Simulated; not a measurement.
Tetragonal deformation path in MnIr

Computed with DFT PBEsol, scalar-relativistic, plane waves, PAW. Cutoff 420 eV, Γ-centred 20×20×14 k-points, Gaussian smearing of 0.15 eV. Spin–orbit coupling is left out, which matters for the heavy elements here. Collinear spins, started from moments 3.0, 0.0 μB in atom order; the magnetic state may not be the lowest. Energies are free energies at this smearing, counted from the undisturbed cell; pressure is positive in compression.

Reference structure (as given, not relaxed at this level; it stands at -20.5 GPa, and it needn't be the usual structure):

```
CELL_PARAMETERS angstrom
2.72590 0.00000 0.00000
0.00000 2.72590 0.00000
0.00000 0.00000 3.64300
ATOMIC_POSITIONS crystal
Mn 0.50000 0.50000 0.50000
Ir 0.00000 0.00000 0.00000
```

At fixed volume and fractional coordinates, lengths along (0.000, 0.000, 1.000) are scaled against those across it; ρ is that ratio over its starting value. The cell is metallic on the mesh throughout. At -20 GPa the given cell is far from its own equilibrium, so these figures belong to a strongly strained crystal.

| ρ | ΔE (meV/atom) | pressure (GPa) | moment (μB/cell) |
| --- | --- | --- | --- |
| 0.800 | 46.6 | -1.6 | 3.81 |
| 0.850 | 40.0 | -4.3 | 3.37 |
| 0.920 | 15.2 | -7.5 | 2.94 |
| 0.960 | 9.7 | -9.1 | 2.73 |
| 1.000 | 0.0 | -20.5 | 1.52 |
| 1.050 | -5.1 | -20.8 | 1.40 |
| 1.100 | 20.7 | -20.0 | 1.36 |
| 1.200 | 157.4 | -15.9 | 1.35 |
| 1.300 | 382.2 | -8.6 | 1.47 |

Run times: 8 of the runs behind this (PBEsol single point; inputs of 2 atoms) took 28 to 68 s of wall time each (median 29 s), on one thread of Intel Xeon 6975P-C (Granite Rapids). Launch command: `dft run input.yaml --threads 1 --pin off --max-ram 2560MiB --backend cpu --events-out ev --progress --plain --runs-dir out`. The hosts were shared, and the program was a development build.
